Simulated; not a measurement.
NaRhO2, a database entry at a rescaled volume

```
Na O Rh
1.0
     3.14011   -1.81294    5.24771
    -1.57005    2.71942    0.00000
     3.14011    1.81294   -5.24771
Na O Rh
2 4 2
Direct
  0.00000 0.00000 0.00000
  0.50000 0.00000 0.50000
  0.46800 0.46800 0.76600
  0.96800 0.46800 0.26600
  0.03200 0.53200 0.73400
  0.53200 0.53200 0.23400
  0.00000 0.00000 0.50000
  0.50000 0.00000 0.00000
```

Method: r2SCAN, spin-orbit coupling; PAW, plane waves to 500 eV, 4×7×4 Γ-centred mesh, fermi-dirac occupations (width 0.1 eV), atoms fixed.

The state carries no moments; the state need not be the lowest.

- Electronic structure: The gap is 1.65 eV, indirect (the least direct gap found is 1.72 eV).
- Charges: Bader charges in e: Na +0.88, Rh +1.27, O -1.08. In the mean Rh gives up most and O takes most.
- Forces: The largest is on O3 (and as large on other atoms): 0.42 eV/Å, components (0.00, 0.00, -0.42). It makes 60° with the line to a nearest neighbour, Rh8 at 2.10 Å.
- Stress: The pressure is -6.6 GPa (compression positive), so with the atoms held at these fractions the cell would first shrink.
- Band edges: Within 0.7 eV of the edges, the states project mainly on Rh d (69 %) and O p (29 %) below the gap and on Rh d (61 %) and O p (25 %) above it.

Origin: a database entry at a rescaled volume.

The run behind this (8 atoms in its input) took 1.8 min of wall time on 4 threads (processor not recorded). The program was a development build.
